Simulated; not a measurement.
# Ta: the effect of functional

The system is Ta.

```
Ta
1.0
     2.95726    0.00000    0.00000
    -1.47863    2.56106    0.00000
     0.00000    0.00000    5.26760
Ta
2
Direct
  0.33333 0.66667 0.25000
  0.66667 0.33333 0.75000
```

This isn't the form of Ta at room conditions, which is bcc.

The cell isn't the ideal one: volume scaled by 1.06.

Alike in all runs:

```yaml
Program: an electronic-structure code
Task: single point
Potentials_or_basis: all-electron LAPW, scalar-relativistic
Basis_error_allowed: 0.001 eV/atom
k_mesh: 11 × 11 × 5
Occupations: fermi-dirac, width 0.05 eV
Spin: no spin polarisation
```

```tsv
functional	cutoff	pressure (GPa)
LDA	240 eV (chosen from the basis error)	-20.4
PBEsol	239 eV (chosen from the basis error)	?
r2SCAN	239 eV (chosen from the basis error)	-13.2
```

Question: What does the run with functional PBEsol give?

Answer: Pressure -16.3 GPa.

Wall time of the runs with 2 atoms in the input: LDA single point, 33 s; PBEsol single point, 35 s; r2SCAN single point, 45 s. They ran on one thread of Arm Neoverse N1. This isn't a like-for-like benchmark. The hosts were shared, and the program was a development build.
